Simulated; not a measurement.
A plane-wave DFT run (scalar-relativistic PAW potentials unless the input names others): input and command.

```yaml
crystal:
  lattice:
    - [0.0, 1.8420872121, 2.0262959333]
    - [1.8420872121, 0.0, 2.0262959333]
    - [1.8420872121, 1.8420872121, 0.0]
  atoms:
    - { symbol: Rh, position: [0.0, 0.0, 0.0] }
basis:
  ecutwfc: 420
kpoints:
  mp_grid: { grid: [24, 24, 24] }
hamiltonian:
  xc: lda
scf:
  occupations: { method: gaussian, width: 0.15 }
  max_iter: 50
output:
  forces: true
  eigenvalues: true
  stress: true
total_charge: 4
```

```bash
dft run input.yaml --threads 1 --pin off --max-ram 2560MiB --backend cpu --events-out ev --progress --plain --runs-dir out
```

Abridged log:
```
Basis set: ecut = 420 eV, 275 PW (Γ)
Bands: 11, of which v1, the nominal top of the filled ones, is band 7 counted from 1 (6 counted from 0)
Symmetry: 16 space group operations
k-points: 1063 of 13824
SCF iter   1: F=—  HF=-6380.770517 eV  |F-HF|=—  |Δ(HF+E_count)|=         —  Δρ=7.31e-1  dr2=5.14e1  ethr=1.77e-3  ⟨swp⟩=5.7  Hψ=82997  notcnv=0
SCF iter   2: F=—  HF=-6356.309354 eV  |F-HF|=—  |Δ(HF+E_count)|=    2.45e1  Δρ=8.33e-2  dr2=8.79e-1  ethr=1.77e-3  ⟨swp⟩=4.2  Hψ=49168  notcnv=0  defer=3
SCF iter   3: F=—  HF=-6356.957319 eV  |F-HF|=—  |Δ(HF+E_count)|=   6.48e-1  Δρ=3.87e-2  dr2=7.71e-2  ethr=1.77e-3  ⟨swp⟩=2.6  Hψ=25089  notcnv=0  defer=3
SCF iter   4: F=—  HF=-6357.262930 eV  |F-HF|=—  |Δ(HF+E_count)|=   3.06e-1  Δρ=3.02e-2  dr2=3.66e-2  ethr=5.93e-4  ⟨swp⟩=2.0  Hψ=24541  notcnv=0  defer=8
SCF iter   5: F=—  HF=-6357.276581 eV  |F-HF|=—  |Δ(HF+E_count)|=   1.37e-2  Δρ=8.21e-3  dr2=7.58e-3  ethr=2.81e-4  ⟨swp⟩=2.0  Hψ=13256  notcnv=0  defer=8
SCF iter   6: F=—  HF=-6357.274499 eV  |F-HF|=—  |Δ(HF+E_count)|=   2.08e-3  Δρ=2.21e-3  dr2=3.92e-4  ethr=5.83e-5  ⟨swp⟩=2.2  Hψ=16462  notcnv=0  defer=8
SCF iter   7: F=—  HF=-6357.274370 eV  |F-HF|=—  |Δ(HF+E_count)|=   1.30e-4  Δρ=1.84e-4  dr2=3.42e-6  ethr=3.02e-6  ⟨swp⟩=2.5  Hψ=16074  notcnv=0  defer=8
SCF iter   8: F=—  HF=-6357.274367 eV  |F-HF|=—  |Δ(HF+E_count)|=   2.19e-6  Δρ=3.72e-5  dr2=1.62e-7  ethr=2.63e-8  ⟨swp⟩=2.4  Hψ=17495  notcnv=0  defer=8
SCF iter   9: F=-6357.274367 eV  HF=-6357.274367 eV  |F-HF|=1.23e-9  |Δ(HF+E_count)|=   5.10e-8  Δρ=4.27e-6  dr2=1.86e-9  ethr=7.69e-10  ⟨swp⟩=5.6  Hψ=61397  notcnv=0
SCF 1 converged in 9 iterations: F = -6357.274367 eV  dr2 = 1.86e-9
SCF converged after 9 iterations
Free energy (F): -6357.274367 eV
Harris-Foulkes:  -6357.274367 eV  (|F-HF|=1.23e-9)
Internal energy: -6357.241485 eV  (E = F + TS)
E sigma→0 (E₀):  -6357.257926 eV
Entropy (-TS):   -0.032883 eV (-32.883 meV/atom)
Fermi energy:    17.629151 eV
--- Forces (eV/Å), atoms counted from 1 ---
  atom   1  Rh     0.00000000     0.00000000     0.00000000
--- Stress (GPa, compression-positive) ---
       92.473087       0.000000       0.000000
        0.000000      92.473087       0.000000
        0.000000       0.000000      90.766869
  P = ⅓ Tr σ = 91.9043 GPa (919.043 kbar)
```

Task: What is wrong with this input?

Result: The fault is a net charge on a solid that should be neutral, 4 electrons a cell too few, offset by a uniform background, so that energy and pressure hang on that convention (total_charge: not typed → 4, the first being the value of the sound run). Setting it back cures it. The run converged all the same, with a total energy on another zero, pressure 91.90 GPa (with the neutralising background of the charged cell), largest force 0.000 eV/Å, no gap on the mesh, so convergence alone doesn't show that an input is right. A reference run from the same start on usual settings converged with pressure -9.62 GPa, largest force 0.000 eV/Å, no gap on the mesh.

The run took 33 s on 1 thread of AMD EPYC (Zen 3) (shared host), peak memory 0.46 GiB.